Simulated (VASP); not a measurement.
Crystal: PbAu2.

```xyz
6
Lattice="0.0000 3.9635 3.9635 3.9635 0.0000 3.9635 3.9635 3.9635 0.0000" Properties=species:S:1:pos:R:3 pbc="T T T"
Pb    5.9452    5.9452    5.9452
Pb    3.9635    3.9635    3.9635
Au    2.9726    0.9909    2.9726
Au    2.9726    2.9726    0.9909
Au    0.9909    2.9726    2.9726
Au    0.9909    0.9909    0.9909
```

* Program: VASP 6.6.1
* Task: relaxation of cell and atoms
* Functional: PBE
* Potentials or basis: VASP PAW PBE potentials, release 64 (Pb_d, Au)
* Cutoff: 600 eV
* k mesh: 6 × 6 × 6
* Occupations: fermi-dirac, width 0.05 eV
* Spin: no spin polarisation

At the start: pressure 7.1 GPa; volume 20.75 Å³/atom.

Question: How do energy, volume and symmetry change on relaxing?

Answer: Over 17 steps the energy falls by 30.3 meV/atom and the volume is 22.23 Å³/atom (+7.1 %); space group Fd-3m (No. 227, to 0.05 Å).

Step by step:
```
step  energy change (eV)  largest force (eV/Å)  pressure (GPa)  volume (Å³)
   1              0.0000                0.0000            7.10       124.53
   2             -0.0563                0.0000           -4.45       141.85
   3             -0.1821                0.0000           -0.05       133.44
   4             -0.1821                0.0000            0.07       133.26
   5             -0.1821                0.0000            0.08       133.26
   6             -0.1821                0.0000            0.07       133.27
   7             -0.1821                0.0000            0.07       133.27
   8             -0.1821                0.0000            0.07       133.27
   9             -0.1821                0.0000            0.07       133.27
  10             -0.1821                0.0000            0.07       133.27
  11             -0.1821                0.0000            0.07       133.27
  12             -0.1821                0.0000            0.08       133.27
  13             -0.1821                0.0000            0.08       133.27
  14             -0.1821                0.0000            0.07       133.28
  15             -0.1821                0.0000            0.07       133.29
  16             -0.1821                0.0000            0.04       133.31
  17             -0.1821                0.0000            0.01       133.36
```

Final structure:
```
Pb Au
1.0
     0.00000    4.05506    4.05506
     4.05506    0.00000    4.05506
     4.05506    4.05506    0.00000
Pb Au
2 4
Direct
  0.75000 0.75000 0.75000
  0.50000 0.50000 0.50000
  0.12500 0.62500 0.12500
  0.12500 0.12500 0.62500
  0.62500 0.12500 0.12500
  0.12500 0.12500 0.12500
```

Timing: the PBE cell relaxation behind this (6 atoms in its input) took 10 min on one MPI rank of Intel Xeon Platinum 8259CL (Skylake/Cascade Lake). Command: `mpirun -np 1 vasp_std > vasp.out`. The host was shared, so the time is rough.
